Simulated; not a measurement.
# TaTi (Cmmm): further runs

The runs below take TaTi through relaxation of cell and atoms, with PBEsol.

Everything below comes from runs of the program. Logs are shortened: lines on timing, memory, paths and dates and some standing lists are left out, and cuts for length are marked.

## Step 1: Starting point

It takes space group Cmmm (No. 65, orthorhombic). The conventional cell has a = 3.266 Å, b = 4.595 Å, c = 4.684 Å, α = 90.00°, β = 90.00°, γ = 90.00°. Ta (site symmetry mmm) has 4 Ta at 2.82 Å and 4 Ti at 2.86 Å as nearest neighbours. Ti (site symmetry mmm) has 4 Ti at 2.82 Å and 4 Ta at 2.86 Å as nearest neighbours.

The cell comes from a database or a generator and needn't be the stable form of this composition.

## Step 2: Relaxation of cell and atoms, PBEsol

Contents of input.yaml:

```yaml
crystal:
  lattice:
    - [1.632875675, -2.29749265, 0.0]
    - [1.632875675, 2.29749265, 0.0]
    - [0.0, 0.0, 4.68412869]
  atoms:
    - { symbol: Ta, position: [0.0, 0.0, 0.0] }
    - { symbol: Ti, position: [0.5, 0.5, 0.5] }
kpoints:
  mp_grid: { grid: [10, 10, 6] }
scf:
  occupations: { method: fermi_dirac, width: 0.05 }
hamiltonian:
  xc: pbesol
  pseudopotentials: { kind: all_electron, lapw: { basis_error: 0.001 } }
output:
  forces: true
  stress: true
relax:
  f_tol: 0.02
  max_steps: 60
  cell: {}
```

Potentials or basis: all-electron LAPW, scalar-relativistic.

Command:

```bash
> dft run input.yaml --threads 1 --pin off --max-ram 3072MiB --backend cpu --events-out ev --progress --plain --runs-dir out
```

Output:

```text
Warning: RAYON_NUM_THREADS=1 ignored (pool sized by the plan → 1); use --threads N
The last accepted step is kept in <dir> (removed where the run ends without a failure and the disk answers)
LAPW: plane waves up to 8.800 Å⁻¹, error target 1.0e-3 eV per atom; small_component_spin mean_spin; Ti in spheres of 1.367 Å, 12 of its electrons in bands, Dirac shells []; Ta in spheres of 1.367 Å, 43 of its electrons in bands, Dirac shells [] (how accurate: hamiltonian.pseudopotentials.lapw.basis_error, Limitations)
Engine: dft, x86_64-unknown-linux-gnu
Pseudopotentials: kind: all_electron
Pseudopotential: Ta, LAPW, valence charge 43, lapw/all_electron/scalar/gaussian/Ta, Koelling and Harmon's equation, gaussian nucleus
Pseudopotential: Ti, LAPW, valence charge 12, lapw/all_electron/scalar/gaussian/Ti, Koelling and Harmon's equation, gaussian nucleus
Functional definition: PBEsol
  exchange = pbesol_x
  correlation = pbesol_c
Crystal: 2 atoms, lattice volume = 35.145 Å³
Basis set: ecut = 295.06332907352987 eV, 395 PW (Γ), exchange–correlation at level 2
Bands: 33, of which v1, the nominal top of the filled ones, is band 28 counted from 1 (27 counted from 0)
Symmetry: 8 space group operations
Space group: Cmmm (ITA 65), of the structure as read, at distance tolerance 3.3e-5 Å
k-points: 124 of 600
Non-local potential: Ta, projectors of the file, none
Non-local potential: Ti, projectors of the file, none
Initial density: superposition of atomic densities (chi_scale 0.1, normalization cell, long waves kept (reshape's long-wave potential 0.00 eV rms))
Initial wavefunctions: plane waves of lowest kinetic energy (no species holds an atomic orbital)
Functional: x = pbesol(κ = 0.804, μ = 0.12345679012345678), c = pbesol(β = 0.046)
iter 1 solved again at ethr=3.84e-4 eV; its pass at ethr=1.00e-1 eV (dr2=2.11e-1 eV) is discarded
SCF iter   1: F=—  HF=-447651.181328 eV  |F-HF|=—  |Δ(HF+E_count)|=         —  Δρ=2.82e-2  dr2=2.12e-1  ethr=3.84e-4  ⟨swp⟩=2.6  Hψ=25743  notcnv=0
preconditioner: auto → Kerker (q_TF=auto, 2.940 Å⁻¹)  [metal: Δε(μ)=0.017 eV  Ē_g=21.325 eV  σ=0.050 eV  W_gap=0.08  n_scr=18 (ndim 8)  ℏωp=37.1 eV  f_vac=0.000  D(μ)=3.53/eV (n_scr^D=42)]
SCF iter   2: F=—  HF=-447650.939641 eV  |F-HF|=—  |Δ(HF+E_count)|=   2.42e-1  Δρ=2.61e-2  dr2=8.83e-1  ethr=3.84e-4  ⟨swp⟩=2.9  Hψ=13331  notcnv=0
SCF iter   3: F=—  HF=-447650.876647 eV  |F-HF|=—  |Δ(HF+E_count)|=   6.30e-2  Δρ=1.61e-2  dr2=2.05e-1  ethr=3.84e-4  ⟨swp⟩=2.0  Hψ=12776  notcnv=0
SCF iter   4: F=—  HF=-447650.841459 eV  |F-HF|=—  |Δ(HF+E_count)|=   3.52e-2  Δρ=9.17e-3  dr2=3.58e-2  ethr=3.72e-4  ⟨swp⟩=2.0  Hψ=11782  notcnv=0
SCF iter   5: F=—  HF=-447650.833221 eV  |F-HF|=—  |Δ(HF+E_count)|=         —  Δρ=5.12e-3  dr2=1.19e-2  ethr=6.50e-5  ⟨swp⟩=2.0  Hψ=12538  notcnv=0
the basis was enlarged: its passes take 50.8 KiB over the memory plan, 1 of 1 planned eigensolver slots
SCF iter   6: F=—  HF=-447650.832098 eV  |F-HF|=—  |Δ(HF+E_count)|=   1.12e-3  Δρ=1.72e-3  dr2=2.81e-3  ethr=2.17e-5  ⟨swp⟩=2.0  Hψ=12540  notcnv=0
iter 7 solved again at ethr=1.57e-7 eV; its pass at ethr=5.11e-6 eV (dr2=8.62e-5 eV) is discarded
SCF iter   7: F=—  HF=-447650.831961 eV  |F-HF|=—  |Δ(HF+E_count)|=   1.36e-4  Δρ=4.30e-4  dr2=8.61e-5  ethr=1.57e-7  ⟨swp⟩=2.0  Hψ=20993  notcnv=0
SCF iter   8: F=—  HF=-447650.831962 eV  |F-HF|=—  |Δ(HF+E_count)|=   2.18e-7  Δρ=1.12e-4  dr2=4.86e-6  ethr=1.57e-7  ⟨swp⟩=2.0  Hψ=12542  notcnv=0
SCF iter   9: F=—  HF=-447650.831961 eV  |F-HF|=—  |Δ(HF+E_count)|=   4.55e-7  Δρ=2.72e-5  dr2=6.70e-7  ethr=8.84e-9  ⟨swp⟩=2.0  Hψ=12542  notcnv=0
SCF iter  10: F=-447650.831961 eV  HF=-447650.831961 eV  |F-HF|=5.47e-8  |Δ(HF+E_count)|=   5.89e-8  Δρ=5.97e-6  dr2=3.81e-8  ethr=1.22e-9  ⟨swp⟩=2.0  Hψ=12542  notcnv=0
SCF 1 converged in 10 iterations: F = -447650.831961 eV  dr2 = 3.81e-8
relax step   1: F+E_penalty+E_count = -447650.83196111 eV  Δ(F+E_penalty+E_count) = +0.000e0 eV  max|allowed force component| = 1.185e-30 eV/Å  Δτ_max = 0.0000 Å  P = -4.385 GPa  Ω = 35.145 Å³  (10 SCF iters, accepted)
Crystal: 2 atoms, lattice volume = 32.195 Å³
Basis set: ecut = 312.82317292875484 eV, 395 PW (Γ), exchange–correlation at level 2
Initial density: handed on by an earlier stage of this run
Initial wavefunctions: those handed on with the density
[... 13 lines left out ...]
Crystal: 2 atoms, lattice volume = 34.152 Å³
Basis set: ecut = 300.75582612856607 eV, 395 PW (Γ), exchange–correlation at level 2
iter 1 solved again at ethr=2.29e-6 eV; its pass at ethr=1.00e-1 eV (dr2=1.26e-3 eV) is discarded
SCF iter   1: F=—  HF=-447650.849718 eV  |F-HF|=—  |Δ(HF+E_count)|=         —  Δρ=2.03e-3  dr2=1.30e-3  ethr=2.29e-6  ⟨swp⟩=3.4  Hψ=22835  notcnv=0
preconditioner: auto → Kerker (q_TF=auto, 2.954 Å⁻¹)  [metal: Δε(μ)=0.006 eV  Ē_g=21.862 eV  σ=0.050 eV  W_gap=0.03  n_scr=18 (ndim 8)  ℏωp=37.6 eV  f_vac=0.000  D(μ)=4.11/eV (n_scr^D=46)]
SCF iter   2: F=—  HF=-447650.849107 eV  |F-HF|=—  |Δ(HF+E_count)|=   6.11e-4  Δρ=1.84e-3  dr2=3.25e-3  ethr=2.29e-6  ⟨swp⟩=2.0  Hψ=12542  notcnv=0
SCF iter   3: F=—  HF=-447650.848883 eV  |F-HF|=—  |Δ(HF+E_count)|=   2.24e-4  Δρ=1.32e-3  dr2=1.70e-3  ethr=2.29e-6  ⟨swp⟩=2.0  Hψ=12541  notcnv=0
SCF iter   4: F=—  HF=-447650.848628 eV  |F-HF|=—  |Δ(HF+E_count)|=   2.56e-4  Δρ=6.02e-4  dr2=2.36e-4  ethr=2.29e-6  ⟨swp⟩=2.0  Hψ=12541  notcnv=0
SCF iter   5: F=—  HF=-447650.848599 eV  |F-HF|=—  |Δ(HF+E_count)|=   2.81e-5  Δρ=1.89e-4  dr2=2.87e-5  ethr=4.28e-7  ⟨swp⟩=2.0  Hψ=12540  notcnv=0
SCF iter   6: F=—  HF=-447650.848596 eV  |F-HF|=—  |Δ(HF+E_count)|=   3.23e-6  Δρ=1.07e-4  dr2=1.26e-5  ethr=5.22e-8  ⟨swp⟩=2.0  Hψ=12540  notcnv=0
SCF iter   7: F=—  HF=-447650.848594 eV  |F-HF|=—  |Δ(HF+E_count)|=   2.16e-6  Δρ=4.30e-5  dr2=1.99e-6  ethr=2.29e-8  ⟨swp⟩=2.0  Hψ=12540  notcnv=0
iter 8 solved again at ethr=6.37e-11 eV; its pass at ethr=3.62e-9 eV (dr2=3.50e-8 eV) is discarded
SCF iter   8: F=-447650.848594 eV  HF=-447650.848594 eV  |F-HF|=1.37e-8  |Δ(HF+E_count)|=   1.44e-7  Δρ=8.07e-6  dr2=3.50e-8  ethr=6.37e-11  ⟨swp⟩=2.0  Hψ=20988  notcnv=0
SCF 3 converged in 8 iterations: F = -447650.848594 eV  dr2 = 3.50e-8
relax step   3: F+E_penalty+E_count = -447650.84859391 eV  Δ(F+E_penalty+E_count) = -1.663e-2 eV  max|allowed force component| = 4.930e-32 eV/Å  Δτ_max = 0.0000 Å  P = -0.213 GPa  Ω = 34.152 Å³  (8 SCF iters, accepted)
Crystal: 2 atoms, lattice volume = 34.061 Å³
Basis set: ecut = 301.29404767896136 eV, 395 PW (Γ), exchange–correlation at level 2
[... 23 lines left out ...]
relax step   5: F+E_penalty+E_count = -447650.84932770 eV  Δ(F+E_penalty+E_count) = -2.363e-4 eV  max|allowed force component| = 4.930e-32 eV/Å  Δτ_max = 0.0000 Å  P = +0.167 GPa  Ω = 34.056 Å³  (6 SCF iters, accepted)
Crystal: 2 atoms, lattice volume = 34.090 Å³
Basis set: ecut = 301.1183207392612 eV, 395 PW (Γ), exchange–correlation at level 2
iter 1 solved again at ethr=2.14e-8 eV; its pass at ethr=1.00e-1 eV (dr2=1.18e-5 eV) is discarded
SCF iter   1: F=—  HF=-447650.849371 eV  |F-HF|=—  |Δ(HF+E_count)|=         —  Δρ=1.84e-4  dr2=2.03e-5  ethr=2.14e-8  ⟨swp⟩=4.6  Hψ=23094  notcnv=0
preconditioner: auto → Kerker (q_TF=auto, 2.955 Å⁻¹)  [metal: Δε(μ)=0.019 eV  Ē_g=21.872 eV  σ=0.050 eV  W_gap=0.09  n_scr=18 (ndim 8)  ℏωp=37.6 eV  f_vac=0.000  D(μ)=4.00/eV (n_scr^D=46)]
SCF iter   2: F=—  HF=-447650.849369 eV  |F-HF|=—  |Δ(HF+E_count)|=   2.82e-6  Δρ=1.20e-4  dr2=1.16e-5  ethr=2.14e-8  ⟨swp⟩=2.0  Hψ=12540  notcnv=0
SCF iter   3: F=—  HF=-447650.849367 eV  |F-HF|=—  |Δ(HF+E_count)|=   1.18e-6  Δρ=1.06e-4  dr2=9.14e-6  ethr=2.10e-8  ⟨swp⟩=2.0  Hψ=12540  notcnv=0
SCF iter   4: F=—  HF=-447650.849366 eV  |F-HF|=—  |Δ(HF+E_count)|=   1.17e-6  Δρ=5.33e-5  dr2=1.59e-6  ethr=1.66e-8  ⟨swp⟩=2.0  Hψ=12540  notcnv=0
SCF iter   5: F=—  HF=-447650.849366 eV  |F-HF|=—  |Δ(HF+E_count)|=   2.77e-7  Δρ=1.79e-5  dr2=2.19e-7  ethr=2.89e-9  ⟨swp⟩=2.0  Hψ=12540  notcnv=0
iter 6 solved again at ethr=2.63e-11 eV; its pass at ethr=3.98e-10 eV (dr2=1.45e-8 eV) is discarded
SCF iter   6: F=-447650.849366 eV  HF=-447650.849366 eV  |F-HF|=1.37e-8  |Δ(HF+E_count)|=   4.71e-8  Δρ=4.57e-6  dr2=1.45e-8  ethr=2.63e-11  ⟨swp⟩=2.0  Hψ=20988  notcnv=0
SCF 6 converged in 6 iterations: F = -447650.849366 eV  dr2 = 1.45e-8
relax step   6: F+E_penalty+E_count = -447650.84936597 eV  Δ(F+E_penalty+E_count) = -3.828e-5 eV  max|allowed force component| = 8.628e-32 eV/Å  Δτ_max = 0.0000 Å  P = +0.003 GPa  Ω = 34.090 Å³  (6 SCF iters, accepted)
iter 1 solved again at ethr=2.30e-11 eV; its pass at ethr=1.00e-1 eV (dr2=1.27e-8 eV) is discarded
SCF iter   1: F=—  HF=-447650.849368 eV  |F-HF|=—  |Δ(HF+E_count)|=         —  Δρ=5.15e-6  dr2=1.15e-8  ethr=2.30e-11  ⟨swp⟩=5.0  Hψ=30858  notcnv=0  reapply=84
preconditioner: auto → Kerker (q_TF=auto, 2.955 Å⁻¹)  [metal: Δε(μ)=0.020 eV  Ē_g=21.872 eV  σ=0.050 eV  W_gap=0.10  n_scr=18 (ndim 8)  ℏωp=37.6 eV  f_vac=0.000  D(μ)=3.99/eV (n_scr^D=46)]
SCF iter   2: F=-447650.849367 eV  HF=-447650.849368 eV  |F-HF|=3.15e-8  |Δ(HF+E_count)|=   7.45e-9  Δρ=4.11e-6  dr2=1.67e-8  ethr=2.09e-11  ⟨swp⟩=2.1  Hψ=12553  notcnv=0
SCF 7 converged in 2 iterations: F = -447650.849367 eV  dr2 = 1.67e-8
relax step   7: F+E_penalty+E_count = -447650.84936748 eV  Δ(F+E_penalty+E_count) = -1.505e-6 eV  max|allowed force component| = 9.861e-32 eV/Å  Δτ_max = 0.0000 Å  P = +0.003 GPa  Ω = 34.090 Å³  stress off target by 6.93e-3 GPa  SCF on the basis re-selected at this cell (its energy is not comparable with the rows above)  (2 SCF iters)
basis re-selected at this cell: Δ(F+E_penalty+E_count) = -1.505e-6 eV, ΔP = -0.000 GPa vs the last step (what re-selecting the basis moved, after the strain that the cell walked since its last selection, with what the two solves' SCF thresholds leave and, on support functions, any second-order correction that the steps lacked; it is no measure of the basis error at this ecutwfc). This SCF's stress stands 6.93e-3 GPa from its target on what of the cell is left free (relax.cell.stress_tol is 5.00e-2 GPa) and its largest allowed force component is 9.86e-32 eV/Å (relax.f_tol is 2.00e-2 eV/Å): within both
SCF converged after 2 iterations
Free energy (F): -447650.849367 eV
Harris-Foulkes:  -447650.849368 eV  (|F-HF|=3.15e-8)
Internal energy: -447650.817346 eV  (E = F + TS)
E sigma→0 (E₀):  -447650.833357 eV
Entropy (-TS):   -0.032022 eV (-16.011 meV/atom)
Fermi energy:    19.929610 eV
--- Per-component energies (eV) ---
  E_band       = -4343.746702
  E_kinetic    = 497181.510466
  E_xc         = -9618.959618
  E_electrostatic = -935213.368194  (all electrons and nuclei)
  E_smearing   = -0.032022  (= −TS)
  E_closure    = 0.000000  (closes the sum)
  E_atoms      = -447633.264504  (free atoms, spherical and without spin; not in F)
  Σ components = -447650.849367   (vs F -447650.849367, Δ=0.00e0)
  Basis errors (estimates in eV, not in F): energy 1.7e-4 per atom: plane waves 1.4e-4 (7.4e-5 summed), levels above the bands 3.7e-29, relativity 2.3e-8, radial functions 3.2e-5, core shells 1.8e-7; eigenvalues (radial functions only) 6.3e-7; not estimated: angular momenta, meshes, grids; target (lapw.basis_error) 1.0e-3; muffin-tin radii Ti 1.353 Å, Ta 1.353 Å
--- Forces (eV/Å), atoms counted from 1 ---
  atom   1  Ta     0.00000000     0.00000000     0.00000000
  atom   2  Ti     0.00000000     0.00000000     0.00000000
  max |Σ_I F_I| component: 1.97e-31 eV/Å
--- Stress (GPa, compression-positive) ---
        0.002361       0.000000       0.000000
        0.000000       0.006934      -0.000000
        0.000000      -0.000000      -0.000975
  P = ⅓ Tr σ = 0.0028 GPa (0.028 kbar)
--- Relaxed structure (6 steps of the walk, 5 accepted, 1 SCFs on fresh bases) ---
  F+E_penalty+E_count = -447650.84936748 eV   max|allowed force component| = 9.861e-32 eV/Å   (the final SCF, on the basis selected at the relaxed cell)
  cell:  # Å, volume = 34.0905 Å³
    - [1.6114635182126917, -2.304022418557815, -1.1163831849559006e-33]
    - [1.6114635182126917, 2.304022418557815, -3.570616794076877e-35]
    - [-1.65246346490734e-33, 1.1016423099382268e-33, 4.590880382157849]
  atoms:
    - { symbol: Ta, position: [4.288156905577702e-35, 7.431687001942595e-35, 0.0] }
    - { symbol: Ti, position: [0.5, 0.5, 0.5] }
```

Run time: 7 min. Hardware: 1 thread of Intel Xeon at 2.50GHz (Skylake/Cascade Lake), shared host; peak memory 0.64 GiB.

Results:

```yaml
Free_energy: -447650.8494 eV
Relaxed_volume: 17.05 Å³/atom
Relaxed_cell: a = 2.812 Å, b = 2.812 Å, c = 4.591 Å, α = 90.00°, β = 90.00°, γ = 110.06°
Space_group_after_relaxing_to_0.05_Å: Cmmm (No. 65)
Energy_gained_by_relaxing: 8.7 meV/atom
Ionic_steps: 6
Pressure_after_relaxing: 0.0 GPa
```

The path:
```tsv
step	energy change (eV)	largest force (eV/Å)	volume (Å³)
1	0.0000	0.0000	35.15
2	-0.0166	0.0000	34.15
3	-0.0171	0.0000	34.06
4	-0.0174	0.0000	34.06
5	-0.0174	0.0000	34.09
6	-0.0174	0.0000	34.09
```

Final structure:
```cif
data_structure
_symmetry_space_group_name_H-M 'P 1'
_symmetry_Int_Tables_number 1
_cell_length_a 2.8116
_cell_length_b 2.8116
_cell_length_c 4.5909
_cell_angle_alpha 90.000
_cell_angle_beta 90.000
_cell_angle_gamma 110.061
_cell_volume 34.09
loop_
_atom_site_label
_atom_site_type_symbol
_atom_site_fract_x
_atom_site_fract_y
_atom_site_fract_z
_atom_site_occupancy
Ta1 Ta 0.00000 0.00000 0.00000 1
Ti1 Ti 0.50000 0.50000 0.50000 1
```

## Step 3: Relaxation of cell and atoms, PBEsol, target pressure 5 GPa, at which the enthalpy is minimised

Changes to input.yaml since step 2:

```diff
@@ -21,2 +21,2 @@
   max_steps: 60
-  cell: {}
+  cell: { p_target: 5 }
```

Potentials or basis: all-electron LAPW, scalar-relativistic.

Command:

```bash
> dft run input.yaml --threads 1 --pin off --max-ram 3072MiB --backend cpu --events-out ev --progress --plain --runs-dir out
```

Wall time 7.1 min (1 thread of Intel Xeon at 2.50GHz (Skylake/Cascade Lake), shared host); peak memory 0.64 GiB.

The run converged. Its results:

| Quantity | Value |
| --- | --- |
| Free energy | -447650.8338 eV |
| Relaxed volume | 16.53 Å³/atom |
| Relaxed cell | a = 2.786 Å, b = 2.786 Å, c = 4.541 Å, α = 90.00°, β = 90.00°, γ = 110.21° |
| Space group after relaxing (to 0.05 Å) | Cmmm (No. 65) |
| Energy change on relaxing (the enthalpy is what falls) | -0.9 meV/atom |
| Ionic steps | 6 |
| Pressure after relaxing | 5.0 GPa |

The path:
```tsv
step	energy change (eV)	largest force (eV/Å)	volume (Å³)
1	0.0000	0.0000	35.15
2	-0.0053	0.0000	33.23
3	-0.0005	0.0000	33.04
4	-0.0004	0.0000	33.03
5	-0.0018	0.0000	33.07
6	-0.0018	0.0000	33.07
```

Final structure:
```cif
data_structure
_symmetry_space_group_name_H-M 'P 1'
_symmetry_Int_Tables_number 1
_cell_length_a 2.7857
_cell_length_b 2.7857
_cell_length_c 4.5410
_cell_angle_alpha 90.000
_cell_angle_beta 90.000
_cell_angle_gamma 110.210
_cell_volume 33.07
loop_
_atom_site_label
_atom_site_type_symbol
_atom_site_fract_x
_atom_site_fract_y
_atom_site_fract_z
_atom_site_occupancy
Ta1 Ta 0.00000 0.00000 0.00000 1
Ti1 Ti 0.50000 0.50000 0.50000 1
```

## Step 4: Relaxation of cell and atoms, PBEsol, target pressure 10 GPa, at which the enthalpy is minimised

Changes to input.yaml since step 3:

```diff
@@ -21,2 +21,2 @@
   max_steps: 60
-  cell: { p_target: 5 }
+  cell: { p_target: 10 }
```

Command:

```bash
> dft run input.yaml --threads 1 --pin off --max-ram 3072MiB --backend cpu --events-out ev --progress --plain --runs-dir out
```

It took 8.2 min on 1 thread of Intel Xeon at 2.50GHz (Skylake/Cascade Lake), shared host; peak memory 0.64 GiB.

It converged, with:

| Quantity | Value |
| --- | --- |
| Free energy | -447650.7920 eV |
| Relaxed volume | 16.09 Å³/atom |
| Relaxed cell | a = 2.762 Å, b = 2.762 Å, c = 4.497 Å, α = 90.00°, β = 90.00°, γ = 110.32° |
| Space group after relaxing (to 0.05 Å) | Cmmm (No. 65) |
| Energy change on relaxing (the enthalpy is what falls) | +20.0 meV/atom |
| Ionic steps | 8 |
| Pressure after relaxing | 10.0 GPa |

The path:
```
step  energy change (eV)  largest force (eV/Å)  volume (Å³)
   1              0.0000                0.0000        35.15
   2              0.1811                0.0000        30.67
   3              0.0319                0.0000        32.33
   4              0.0395                0.0000        32.19
   5              0.0427                0.0000        32.13
   6              0.0412                0.0000        32.15
   7              0.0399                0.0000        32.17
   8              0.0399                0.0000        32.17
```

Final structure:
```
CELL_PARAMETERS angstrom
1.57791 -2.26697 0.00000
1.57791 2.26697 0.00000
0.00000 0.00000 4.49710
ATOMIC_POSITIONS crystal
Ta 0.00000 0.00000 0.00000
Ti 0.50000 0.50000 0.50000
```

The run has no spin-orbit coupling, so splittings on Ta are missing.

## Step 5: The runs side by side

| cell | pressure (GPa) |
| --- | --- |
| relaxed | 0.0 |
| relaxed to 5 GPa | 5.0 |
| relaxed to 10 GPa | 10.0 |

Alike in all rows: task relaxation of cell and atoms; level PBEsol; potentials or basis all-electron LAPW, scalar-relativistic; no spin polarisation; k mesh 10 × 10 × 6; smearing fermi-dirac 0.05 eV; basis error allowed 0.001 eV/atom.

Compare energies only between runs with the same functional and basis.
